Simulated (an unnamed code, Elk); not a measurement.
Sb by two all-electron programs

```xyz
2
Lattice="3.3690 0.0000 0.0000 -1.6845 2.9176 0.0000 0.0000 0.0000 5.3300" Properties=species:S:1:pos:R:3 pbc="T T T"
Sb    0.0000    1.9451    1.3325
Sb    1.6845    0.9725    3.9975
```

Atoms are numbered in the order listed.

The cell is COD entry 1539203, as deposited and not checked against the literature; nothing was relaxed.

Spin–orbit coupling is left out, though it moves levels of the heavy atoms by tenths of an eV or more.

Methods: DFT, PBE, all-electron LAPW, scalar-relativistic (unnamed code); DFT, PBE, all-electron APW+lo, Dirac cores, scalar-relativistic bands (Elk 11.2.3 with local patches).

For LAPW: a Γ-centred 12×12×7 k mesh, Fermi–Dirac smearing of 0.05 eV, basis error target 0.5 meV/atom, no spin polarisation. Elk uses a Γ-centred 11×11×6 k mesh, Fermi–Dirac smearing of 0.0544 eV, R·Kmax = 8 on the mean sphere radius, lmax = 10.

Levels are in eV from the Fermi level of each run, named by the unnamed code's filling and matched by band index.

(1) Give the gap or its absence and band levels at some symmetry points as each program finds them.

(2) How closely do the listed levels (all under 8 eV) agree, and where least?

Answers

(1) Gap: none: bands cross the Fermi level, a metal.
```csv
quantity,unnamed code,Elk,difference
"third level below zero at L (0.500, 0.000, 0.500)",-8.626,-8.590,+0.036
"highest filled level at L (0.500, 0.000, 0.500)",-5.511,-5.479,+0.032
"lowest empty level at L (0.500, 0.000, 0.500)",1.453,1.492,+0.039
"third empty level at L (0.500, 0.000, 0.500)",2.012,2.054,+0.042
"third level below zero at Γ (0.000, 0.000, 0.000)",-13.181,-13.147,+0.034
"highest filled level at Γ (0.000, 0.000, 0.000)",-5.968,-5.932,+0.036
"lowest empty level at Γ (0.000, 0.000, 0.000)",3.307,3.352,+0.045
"third empty level at Γ (0.000, 0.000, 0.000)",5.114,5.155,+0.041
"third level below zero at H (0.333, 0.333, 0.500)",-4.510,-4.477,+0.033
"highest filled level at H (0.333, 0.333, 0.500)",-3.346,-3.314,+0.032
"lowest empty level at H (0.333, 0.333, 0.500)",3.368,3.415,+0.047
```

(2) On average within 38 meV; the largest difference is 47 meV, for the lowest empty level at H (0.333, 0.333, 0.500). Mesh, smearing or basis can differ between the runs, so the differences give a measure of numerical error and don't rank the programs.

Wall times with 2 atoms in the input: unnamed code, 31 s on one thread of AMD EPYC 7R13 (Zen 3). The unnamed code was a development build.
